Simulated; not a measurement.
Set up this calculation, as the native input.

- Task: single point
- Functional: PBE
- Potentials or basis: built-in PAW
- Cutoff: 420 eV (not typed: the program's choice for these potentials)
- k mesh: 9 × 9 × 5
- Occupations: gaussian, width 0.018 eV
- Spin: collinear spin, ferromagnetic start
- Starting moments: [0.0, 0.0, 3.0] μB

The system is CrSe2.

```
Se Cr
1.0
     3.52807    0.00000    0.00000
    -1.76403    3.05539    0.00000
     0.00000    0.00000    5.77303
Se Cr
2 1
Direct
  0.33333 0.66667 0.24715
  0.66667 0.33333 0.75285
  0.00000 0.00000 0.00000
```

The cell comes from a database or a generator and needn't be the stable form of this composition.

One way to write it, as run:

input.yaml

```yaml
crystal:
  lattice:
    - [3.5280658036, 0.0, 0.0]
    - [-1.7640329018, 3.0553946121, 0.0]
    - [0.0, 0.0, 5.7730268628]
  atoms:
    - { symbol: Se, position: [0.3333333333, 0.6666666667, 0.24714899] }
    - { symbol: Se, position: [0.6666666667, 0.3333333333, 0.75285101] }
    - { symbol: Cr, position: [0.0, 0.0, 0.0], spin: 3.0 }
hamiltonian:
  xc: pbe
  pseudopotentials: { kind: paw }
magnetization:
  spin_polarized: true
kpoints:
  mp_grid: { grid: [9, 9, 5] }
scf:
  occupations: { method: gaussian, width: 0.018 }
output:
  forces: true
  stress: true
  eigenvalues: true
```

Potentials or basis: built-in PAW.

Command:

```sh
$ dft run input.yaml --threads 2 --pin off --max-ram 5632MiB --backend cpu --events-out ev --progress --plain --runs-dir out
```

Results of the run:

The pressure is 0.3 GPa, the largest force is 0.121 eV/Å and the band gap on the k mesh is none (metal or under the smearing width). The net moment is 2.19 μB per cell, the absolute moment is 3.15 μB per cell and the site moments are Se -0.17; Cr +2.41 μB.

Caveat: this functional lacks dispersion, which binds the layers, so the pressure and a relaxed spacing across them are unreliable; a cell with one magnetic atom can't hold antiferromagnetic order, which such compounds often take.

Run time: 8.5 s on 2 threads of Arm Neoverse V1, on a shared host, peak memory 0.44 GiB.
